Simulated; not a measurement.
Predict the output of the script below (the DFT code, driven from Python).

Script `convert_tlgecl3.py`:
```python
# -*- coding: utf-8 -*-
'''Chain to YAML and back, for TlGeCl3.'''

from pathlib import Path

import dft

MESH = (2, 2, 2)
ECUT = 380
SMEARING = 'Fixed'
XC = 'lda'

lattice = dft.Lattice.of(
    [3.794992, -3.739883, 0.0],
    [3.794992, 3.739883, 0.0],
    [-0.100906, 0.0, 5.320973],
)
sites = [
    ('Tl', [0.989089, 0.989089, 0.990983]),
    ('Ge', [0.480501, 0.480501, 0.532541]),
    ('Cl', [0.020019, 0.496952, 0.52311]),
    ('Cl', [0.503134, 0.503134, 0.994387]),
    ('Cl', [0.496952, 0.020019, 0.52311]),
]
crystal = dft.Crystal(lattice=lattice)
for symbol, position in sites:
    crystal = crystal.atom(symbol, position)

base = (
    crystal.calculation()
    .kpoints(*MESH, center='monkhorst-pack')
    .basis(ECUT)
    .occupations(SMEARING)
    .functional(XC)
    .forces()
    .stress()
)
Path('written.yaml').write_text(base.to_yaml())
back = dft.Calculation.from_yaml('written.yaml')
print(back.to_python())
print('same input:', back.to_yaml() == base.to_yaml())
```

```console
$ python convert_tlgecl3.py
(
    az.Lattice.of(((3.794992, -3.739883, 0.0), (3.794992, 3.739883, 0.0), (-0.100906, 0.0, 5.320973)))
    .atom("Tl", (0.989089, 0.989089, 0.990983))
    .atom("Ge", (0.480501, 0.480501, 0.532541))
    .atom("Cl", (0.020019, 0.496952, 0.52311))
    .atom("Cl", (0.503134, 0.503134, 0.994387))
    .atom("Cl", (0.496952, 0.020019, 0.52311))
    .calculation()
    .basis(cutoff=380.0)
    .kpoints(2, 2, 2, shift=(0.5, 0.5, 0.5))
    .functional("lda")
    .occupations(method="fixed")
    .forces()
    .stress()
)

same input: True
```

`written.yaml`, as written:
```yaml
crystal:
  lattice:
    - [3.794992, -3.739883, 0.0]
    - [3.794992, 3.739883, 0.0]
    - [-0.100906, 0.0, 5.320973]
  atoms:
    - { symbol: Tl, position: [0.989089, 0.989089, 0.990983] }
    - { symbol: Ge, position: [0.480501, 0.480501, 0.532541] }
    - { symbol: Cl, position: [0.020019, 0.496952, 0.52311] }
    - { symbol: Cl, position: [0.503134, 0.503134, 0.994387] }
    - { symbol: Cl, position: [0.496952, 0.020019, 0.52311] }
basis:
  ecutwfc: 380.0
kpoints:
  mp_grid:
    grid: [2, 2, 2]
    shift: [0.5, 0.5, 0.5]
hamiltonian:
  xc: lda
scf:
  occupations:
    method: fixed
output:
  forces: true
  stress: true
```

The input is only written out: it wasn't run, and its settings aren't tested. The structure comes from a database and needn't be a stable phase.

(A comment or docstring line of the script was reworded after the run, the code is as it ran.)

Timing: the run behind this (5 atoms in its input) took 0.4 s on one thread of Arm Neoverse V1. The host was shared, so the time is rough. The program was a development build.
